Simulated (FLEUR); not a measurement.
**TePb2S under changes of volume**

One of the cells (31.041 Å³/atom); the others are scaled copies at fixed shape and fractional positions:

```xyz
4
Lattice="2.2220 1.2829 7.2599 -2.2220 1.2829 7.2599 0.0000 -2.5657 7.2599" Properties=species:S:1:pos:R:3 pbc="T T T"
Pb    0.0000    0.0000    5.6254
Pb    0.0000    0.0000   16.1542
Te    0.0000    0.0000   10.8898
S     0.0000    0.0000    0.0000
```

The cell comes from a database or a generator and needn't be the stable form of this composition.

| Item | Value |
| --- | --- |
| Program | FLEUR MaX-R8.1 (later development tree) |
| Functional | LDA |
| Potentials or basis | all-electron |
| Basis | FLAPW |
| Kmax | 4.43 1/bohr |
| k mesh | 7 × 7 × 7 |
| Occupations | fermi-dirac, width 0.05 eV |
| Spin | no spin polarisation |

| volume (Å³/atom) | energy over the lowest point (meV/atom) | gap on the mesh (eV) |
| --- | --- | --- |
| 29.179 | 0.00 | 0.50 |
| 29.800 | 7.04 | 0.55 |
| 31.041 | 31.78 | 0.65 |
| 32.283 | 68.18 | 0.73 |
| 32.904 | ? | ? |

Problem. What does the run at 32.904 Å³/atom give?

Solution. Energy over the lowest point 89.95 meV/atom; gap on the mesh 0.76 eV.

Worked out: A Birch-Murnaghan fit of order 2 (a polynomial in V^(-2/3)) to the other rows has its minimum at 28.44 Å³/atom, just outside them, with B0 = V·E''(V) = 54 GPa at fixed shape and positions, which overstates the stiffness. It gives 90.07 meV/atom at 32.904 Å³/atom, against the run's 89.95. A straight line through the other rows of the gap, of slope 2.29 eV per unit of ln V (its deformation potential), extrapolates to 0.78 eV, against the run's 0.76.

Energies are extrapolated to zero smearing.

Caveats: spin-orbit coupling is left out, which as a rule narrows the gap of such compounds by several tenths of an eV; an odd mesh through Γ misses points on the zone boundary, where band edges often lie.

Run times: 5 timed runs behind this (LDA equation of state; inputs of 4 atoms) took 7.4 to 9.6 min of wall time each (median 8.7 min), on one thread of Intel Xeon 6975P-C (Granite Rapids). Launch command: `inpgen -f crystal.txt -profile fastHighL; fleur_MPI`. The hosts were shared with other jobs.
